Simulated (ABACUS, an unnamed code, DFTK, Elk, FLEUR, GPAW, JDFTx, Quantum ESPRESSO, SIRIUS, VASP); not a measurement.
**KBr: 11 runs at one level of theory**

```
Br K
1.0
     0.00000    3.30000    3.30000
     3.30000    0.00000    3.30000
     3.30000    3.30000    0.00000
Br K
1 1
Direct
  0.50000 0.50000 0.50000
  0.00000 0.00000 0.00000
```

Alike in all runs: task equation of state; functional PBE; k mesh 7 × 7 × 7; occupations fermi-dirac, width 0.05 eV; no spin polarisation; no spin-orbit coupling.

```tsv
program and potentials	plane-wave cutoff (eV)	notes	equilibrium volume (Å³/atom)	bulk modulus (GPa)
VASP, PBE PAW files Br, K_sv, 520 eV	520	-	37.81	13.4
GPAW, GPAW PAW data sets (gpaw-data 1.2.1)	600	-	37.67	13.5
ABACUS, PseudoDojo NC SR 0.4.1 PBE standard, plane waves	1007	-	37.66	13.5
DFTK, PseudoDojo SR PBE 0.4.1 standard (PBE)	1007	-	37.66	13.5
JDFTx, PseudoDojo-SR-PBE-0.5-standard	1007	-	37.66	13.5
unnamed code, all-electron LAPW, scalar-relativistic	-	-	37.68	13.5
Quantum ESPRESSO, SSSP 1.3 efficiency PBE	816	-	37.67	13.5
SIRIUS, PseudoDojo 0.4.1 PBE standard (scalar relativistic)	1030	-	37.66	13.5
unnamed code, unnamed-code PAW (earlier soft set)	420	-	37.69	13.5
FLEUR, all-electron, FLAPW	-	-	37.68	13.6
Elk, all-electron APW+lo, large basis	-	-	37.68	13.4
```

The equilibrium volume spans 37.66 (JDFTx, PseudoDojo-SR-PBE-0.5-standard) to 37.81 Å³/atom (VASP, PBE PAW files Br, K_sv, 520 eV), with all-electron results at 37.68. The bulk modulus spans 13.4 (VASP, PBE PAW files Br, K_sv, 520 eV) to 13.6 GPa (FLEUR, all-electron, FLAPW), with all-electron results at 13.4 to 13.6.

Differences between rows come from potentials, basis sets and numerical settings, since the functional is the same but for its coding. Runs on potential files found faulty are left out.

Time and hardware: PBE equation of state in the unnamed code (2 runs), 10 to 16 s each on one thread. Each time covers all that its run computed. The hosts were shared, so the times are rough. The unnamed code was a development build. The version of Quantum ESPRESSO was 7.5.
